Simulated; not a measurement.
# HgI: stress in a strained cell, part 2 of 2

Aim: deform HgI (equal xx and yy strain of +1 %) and compute stress, forces and field gradients with LAPW, PAW and all-electron datasets made for the crystal.

DFT LDA; a database cell (COD). «Crystal datasets» are all-electron PAW datasets made for this crystal. The steps go on from the part before.

### Step 5. Datasets made for this crystal

The input, input.yaml:

```yaml
crystal:
  lattice:
    - [-2.4846, 2.4846, 5.805]
    - [2.4846, -2.4846, 5.805]
    - [2.4846, 2.4846, -5.805]
  atoms:
    - { symbol: Hg, position: [0.116, 0.116, 0.0] }
    - { symbol: Hg, position: [0.884, 0.884, 0.0] }
    - { symbol: I, position: [0.347, 0.347, 0.0] }
    - { symbol: I, position: [0.653, 0.653, 0.0] }
kpoints:
  mp_grid: { grid: [8, 8, 8] }
scf:
  occupations: { method: fermi_dirac, width: 0.02 }
hamiltonian:
  xc: lda
  pseudopotentials: { kind: all_electron, datasets: crystal }
output:
  forces: true
  stress: true
  eigenvalues: true
  efg: { contact_densities: true }
```

Command:

```sh
dft run input.yaml --threads 1 --pin off --max-ram 4096MiB --backend cpu --events-out ev --progress --plain --runs-dir out
```

Output:

```text
hamiltonian.pseudopotentials.datasets: crystal makes datasets for this crystal and solves the spheres of its atoms anew in each pass: cutoff 260.0 eV, the density's 1040.0 eV; for an error of 0.50 meV an atom under PBE, 2.0 meV for the cell; an energy difference from a run of another recipe may be off by several times the error for the cell, under r2SCAN by more, where some 0.1 meV an atom stays at smaller errors; I in spheres of 1.334 Å, 7 of its electrons in bands, 10 on its site; Hg in spheres of 1.344 Å, 12 of its electrons in bands, 8 on its site; only band paths and densities of states list, in semicore columns, the levels of the semicore shells that are solved separately: 4d of I, 5s of Hg, 5p of Hg
I, Hg: output.efg is read without spin–orbit coupling, which moves field gradients at and beside such atoms by some per cent and up to a factor of two; PAW files take it under magnetization.noncollinear and magnetization.spin_orbit
Engine: dft
Pseudopotentials: kind: all_electron
Pseudopotential: Hg, paw, valence charge 20, recommended cutoff 260 eV (normal), Koelling and Harmon's equation, gaussian nucleus
Pseudopotential: I, paw, valence charge 17, recommended cutoff 260 eV (normal), Koelling and Harmon's equation, gaussian nucleus
Functional definition: SPW92
  exchange = slater_x
  correlation = pw_c
Crystal: 4 atoms, lattice volume = 143.343 Å³
Basis set: ecut = 260 eV, 1371 PW (Γ)
Bands: 23, of which v1, the nominal top of the filled ones, is band 19 counted from 1 (18 counted from 0)
Symmetry: 16 space group operations
Space group: I4/mmm (ITA 139), of the structure as read, at distance tolerance 5.2e-5 Å
k-points: 59 of 512
Non-local potential: Hg, projectors of the file, l = 0: 1, l = 1: 1, l = 2: 2
Non-local potential: I, projectors of the file, l = 0: 1, l = 1: 1
PAW form: soft (Blöchl's): semilocal exchange-correlation on the pseudo side does not see the compensation charge
PAW one-centre angular grid: Hg, 590 points (default); XC on its mesh's 1805 points in the sphere
PAW one-centre angular grid: I, 110 points (default); XC on its mesh's 1849 points in the sphere
Initial density: superposition of atomic densities (neutral atoms: chi_scale 0, normalization atom)
Initial wavefunctions: pseudopotential atomic-orbital guess
Functional: x = slater, c = lda
iter 1 solved again at ethr=4.04e-3 eV; its pass at ethr=1.00e-1 eV (dr2=1.53e0 eV) is discarded
SCF iter   1: F=—  HF=-1454049.299415 eV  |F-HF|=—  |Δ(HF+E_count)|=         —  Δρ=2.27e-2  dr2=1.44e0  ethr=4.04e-3  ⟨swp⟩=5.3  Hψ=7420  notcnv=0
preconditioner: auto → Resta (q_TF=auto, 2.187 Å⁻¹)  ε∞=5.9  [insulator: Δε(μ)=1.850 eV  Ē_g=8.635 eV  σ=0.020 eV  W_gap=1.00  n_scr=32 (ndim 8)  ℏωp=19.1 eV  f_vac=0.021  D(μ)=0.00/eV (n_scr^D=0)  ε∞_Penn≈5.9]
SCF iter   2: F=—  HF=-1454048.880119 eV  |F-HF|=—  |Δ(HF+E_count)|=   4.19e-1  Δρ=1.03e-2  dr2=2.76e-1  ethr=3.80e-3  ⟨swp⟩=3.0  Hψ=2922  notcnv=0  defer=1
iter 3 solved again at ethr=2.60e-5 eV; its pass at ethr=7.26e-4 eV (dr2=9.89e-3 eV) is discarded
SCF iter   3: F=—  HF=-1454048.775987 eV  |F-HF|=—  |Δ(HF+E_count)|=   1.04e-1  Δρ=2.52e-3  dr2=9.94e-3  ethr=2.60e-5  ⟨swp⟩=2.5  Hψ=6516  notcnv=0  defer=5
SCF iter   4: F=—  HF=-1454048.773369 eV  |F-HF|=—  |Δ(HF+E_count)|=   2.62e-3  Δρ=1.52e-3  dr2=2.74e-3  ethr=2.60e-5  ⟨swp⟩=3.1  Hψ=3173  notcnv=0  defer=5
SCF iter   5: F=—  HF=-1454048.773344 eV  |F-HF|=—  |Δ(HF+E_count)|=   2.53e-5  Δρ=3.18e-4  dr2=1.97e-4  ethr=7.20e-6  ⟨swp⟩=3.1  Hψ=3260  notcnv=0  defer=3
SCF iter   6: F=—  HF=-1454048.773267 eV  |F-HF|=—  |Δ(HF+E_count)|=   7.74e-5  Δρ=8.61e-5  dr2=1.41e-5  ethr=5.18e-7  ⟨swp⟩=3.0  Hψ=2959  notcnv=0  defer=2
SCF iter   7: F=—  HF=-1454048.773269 eV  |F-HF|=—  |Δ(HF+E_count)|=   2.77e-6  Δρ=5.31e-5  dr2=5.00e-6  ethr=3.70e-8  ⟨swp⟩=2.9  Hψ=2719  notcnv=0  defer=2
SCF iter   8: F=—  HF=-1454048.773270 eV  |F-HF|=—  |Δ(HF+E_count)|=   5.86e-7  Δρ=1.52e-5  dr2=3.50e-7  ethr=1.32e-8  ⟨swp⟩=3.0  Hψ=3177  notcnv=0
SCF iter   9: F=-1454048.773270 eV  HF=-1454048.773270 eV  |F-HF|=3.26e-9  |Δ(HF+E_count)|=   1.33e-8  Δρ=4.28e-6  dr2=3.22e-8  ethr=9.21e-10  ⟨swp⟩=3.0  Hψ=2621  notcnv=0
SCF 1 converged in 9 iterations: F = -1454048.773267 eV  dr2 = 3.22e-8
  Residual-converged pass: ⟨swp⟩=3.6  Hψ=3543  notcnv=0  max |occ|·‖R‖ = 6.6e-6 eV (tolerance 6.7e-6 eV)  dr2=3.13e-8  dr2_onsite=1.18e-8  max |Δocc| = 6.3e-23
SCF converged after 9 iterations
Free energy (F): -1454048.773267 eV
Harris-Foulkes:  -1454048.773267 eV  (|F-HF|=3.26e-9)
Internal energy: -1454048.773267 eV  (E = F + TS)
E sigma→0 (E₀):  -1454048.773267 eV
Past the cutoff: the bands carry plane waves up to 1.75 times it, of which those up to 1.5 times it add -0.000284 eV an atom, each by itself; the spheres take 0.000512 eV an atom off the energy for waves past 1.75 times it
By the cutoff:   a pressure is off by up to 0.007 GPa (1.2 times the spheres' own share and the shells' term, over an atom's volume, and 0.004 GPa: a bound that held against runs at twice the plane waves)
Past the cutoffs: a stress includes 0.0008 GPa for waves and charges beyond them, in addition to the slope of what the spheres take
In the spheres:  the bands' charges fall short by 1.5e-6 e at most (sound up to 1e-3), those of shells solved beside the bands by 2.3e-7 e (sound up to 5e-4)
Fermi energy:    9.257592 eV
--- Per-component energies (eV) ---
  The terms above E_closure are by the made datasets' own strengths, without shells solved beside the bands.
--- Forces (eV/Å), atoms counted from 1 ---
  atom   1  Hg    -0.00000000    -0.00000000    -0.87319807
  atom   2  Hg     0.00000000     0.00000000     0.87319807
  atom   3  I      0.00000000    -0.00000000     0.25056078
  atom   4  I      0.00000000    -0.00000000    -0.25056078
  max |Σ_I F_I| component: 6.95e-17 eV/Å
--- Stress (GPa, compression-positive) ---
       -1.557814      -0.000000       0.000000
       -0.000000      -1.557814       0.000000
        0.000000      -0.000000      -2.031154
  P = ⅓ Tr σ = -1.7156 GPa (-17.156 kbar)
  It holds what live shells' own plane waves past their cutoff add
--- PAW observables at the nuclei: V_zz in 10²¹ V/m², potentials from the cell's mean, atoms counted from 1 ---
  atom   1  Hg V_zz =   -42.842549   η = 0.0000   by run symmetry: allowed
            electrostatic potential = -16781.043416 V   contact ρ = 14066318.261227 e/Å³
  atom   2  Hg V_zz =   -42.842549   η = -0.0000   by run symmetry: allowed
            electrostatic potential = -16781.043416 V   contact ρ = 14066318.261227 e/Å³
  atom   3  I  V_zz =   +51.263120   η = 0.0000   by run symmetry: allowed
            electrostatic potential = -8884.452813 V   contact ρ = 1597439.355984 e/Å³
  atom   4  I  V_zz =   +51.263120   η = 0.0000   by run symmetry: allowed
            electrostatic potential = -8884.452813 V   contact ρ = 1597439.355984 e/Å³
--- Band table (eV; the first three rows and the last of 59) ---
  k-point 0: bands = ["-3.8317", "-3.0074", "1.5378", "2.5074", "2.5074", "3.0157", "3.0346", "3.1523", "3.1702", "3.1702", "3.1999", "3.4932", "5.1972", "5.5540", "5.7702", "7.0221", "7.0221", "7.5880", "7.5880", "11.6339"]
  k-point 1: bands = ["-3.7813", "-3.0292", "1.5424", "2.4826", "2.5053", "2.9940", "3.0434", "3.1229", "3.1274", "3.1940", "3.2460", "3.4601", "4.9290", "5.3877", "5.8330", "6.9053", "7.5176", "7.5470", "8.0008", "11.6426"]
  k-point 2: bands = ["-3.6611", "-3.0883", "1.5498", "2.4285", "2.5007", "2.9775", "3.0675", "3.0954", "3.1026", "3.2188", "3.2938", "3.4152", "4.6063", "5.3351", "6.0818", "6.6392", "7.3295", "7.7891", "8.2485", "11.7068"]
  k-point 58: bands = ["-3.5188", "-3.3419", "1.5172", "2.4246", "2.4246", "2.9953", "3.0554", "3.0560", "3.1590", "3.1922", "3.3405", "3.3405", "4.4259", "6.1761", "6.4708", "6.4708", "7.6537", "8.0357", "8.0357", "10.9355"]
```

It took 14 s on 1 thread of Intel Xeon 6975P-C (Granite Rapids), shared host; peak memory 0.82 GiB.

Result: pressure -1.72 GPa; gap on the k mesh 1.58 eV; largest force 0.873 eV/Å; Vzz Hg1 -42.8 (η = 0.00), I3 51.3 (η = 0.00) (10²¹ V/m²).

### Step 6. Stress and forces compared

Stress (GPa, compression positive):

```tsv
method	xx	yy	zz	yz	xz	xy
LAPW	-1.56	-1.56	-2.03	0.00	0.00	0.00
PAW	-1.56	-1.56	-2.03	0.00	0.00	0.00
crystal datasets	-1.56	-1.56	-2.03	0.00	0.00	0.00
```

Forces (eV/Å):

```tsv
atom	LAPW x	LAPW y	LAPW z	PAW x	PAW y	PAW z	crystal datasets x	crystal datasets y	crystal datasets z
Hg1	0.000	0.000	-0.873	0.000	0.000	-0.873	0.000	0.000	-0.873
Hg2	0.000	0.000	0.873	0.000	0.000	0.873	0.000	0.000	0.873
I3	0.000	0.000	0.250	0.000	0.000	0.250	0.000	0.000	0.251
I4	0.000	0.000	-0.250	0.000	0.000	-0.250	0.000	0.000	-0.251
```

| method | pressure (GPa) | gap on the k mesh (eV) | largest force (eV/Å) | Vzz Hg1 (10²¹ V/m²) | Vzz I3 (10²¹ V/m²) | SCF cycles, by the record's count |
| --- | --- | --- | --- | --- | --- | --- |
| LAPW | -1.72 | 1.58 | 0.873 | – | – | 9 |
| PAW | -1.72 | 1.57 | 0.873 | -43.17 | 50.70 | 7 |
| crystal datasets | -1.72 | 1.58 | 0.873 | -42.84 | 51.26 | 9 |

### Step 7. Summary of results

What follows sums up all 2 parts.

| quantity | value |
| --- | --- |
| pressure | LAPW -1.72, PAW -1.72, crystal datasets -1.72 GPa |
| largest shear or deviatoric stress (LAPW) | 0.32 GPa |

**Reading.** The largest part of the stress beyond the pressure is 0.32 GPa in size, in the zz component; the atoms are carried along and not relaxed. No run of the undeformed cell stands beside it, so pressure and stress hold what the given cell had before the change, as far as its symmetry allows. PAW: stress within 0.01 GPa of LAPW, forces within 1 meV/Å. Crystal datasets: stress within 0.01 GPa of LAPW, forces within 1 meV/Å. Spin-orbit coupling is left out, though the cell holds Hg; in elements this heavy it can shift bands and gaps by tenths of an eV.

The gaps are Kohn-Sham values of a semilocal functional, not quasiparticle or optical gaps. Such gaps usually fall short of the measured ones; spin-orbit coupling, left out here, narrows gaps with Hg, I, so the two errors partly cancel.
